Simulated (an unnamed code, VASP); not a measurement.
Given: the input of a run of VASP 6.6.1 on SiC (Moissanite 3C). 

File INCAR:

```
ALGO = Normal ; EDIFF = 1E-7
ENCUT = 520 ; GGA = PE
ISIF = 2 ; ISMEAR = 0
LASPH = T ; LCHARG = F
LREAL = F ; LWAVE = F
NBANDS = 11 ; NELM = 60
PREC = Accurate ; SIGMA = 0.015
```

KPOINTS

```
k-points
0
Gamma
  10 10 10
```

Contents of POSCAR:

```
SiC
1.0
    0.0000000000      2.1790000000      2.1790000000
    2.1790000000      0.0000000000      2.1790000000
    2.1790000000      2.1790000000      0.0000000000
Si C
1 1
Direct
    0.0000000000      0.0000000000      0.0000000000
    0.7500000000      0.7500000000      0.7500000000
```

Potentials or basis: VASP PAW PBE potentials, release 64 (Si, C).

Run with:

```bash
$ cat potpaw_PBE.64/Si/POTCAR potpaw_PBE.64/C/POTCAR > POTCAR
$ mpirun -np 1 vasp_std > vasp.out
```

**Question.** Set up the same calculation for the unnamed code. Potentials or basis there: all-electron LAPW, scalar-relativistic.

**Answer.** As run (cutoffs and basis follow the program's own potentials, and thresholds, step limits or extra output files can differ):

input.yaml

```yaml
crystal:
  lattice:
    - [0.0, 2.179, 2.179]
    - [2.179, 0.0, 2.179]
    - [2.179, 2.179, 0.0]
  atoms:
    - { symbol: Si, position: [0.0, 0.0, 0.0] }
    - { symbol: C, position: [0.75, 0.75, 0.75] }
kpoints:
  mp_grid: { grid: [10, 10, 10] }
scf:
  occupations: { method: gaussian, width: 0.015 }
hamiltonian:
  xc: pbe
  pseudopotentials: { kind: all_electron, lapw: { basis_error: 0.001 } }
output:
  forces: true
  stress: true
  eigenvalues: true
```

Potentials or basis: all-electron LAPW, scalar-relativistic.

Run with:

```bash
$ dft run input.yaml --threads 1 --pin off --max-ram 3072MiB --backend cpu --events-out ev --progress --plain --runs-dir out
```

Both were run:

|  | VASP | unnamed code |
| --- | --- | --- |
| Pressure | 3.2 GPa | 3.3 GPa |

Where the unnamed code's input types no cutoff or centring, it takes its own default and a Γ-centred mesh.

Pressure is positive in compression.

Cost of the runs:

- unnamed code: 7.9 s of wall time on 1 thread of an Arm Neoverse V1, started by `dft run input.yaml --threads 1 --pin off --max-ram 3072MiB --backend cpu --events-out ev --progress --plain --runs-dir out`.

Each time is that of a single run on a shared host, so it is rough. A time includes anything else that the run computed. The unnamed code was a development build.
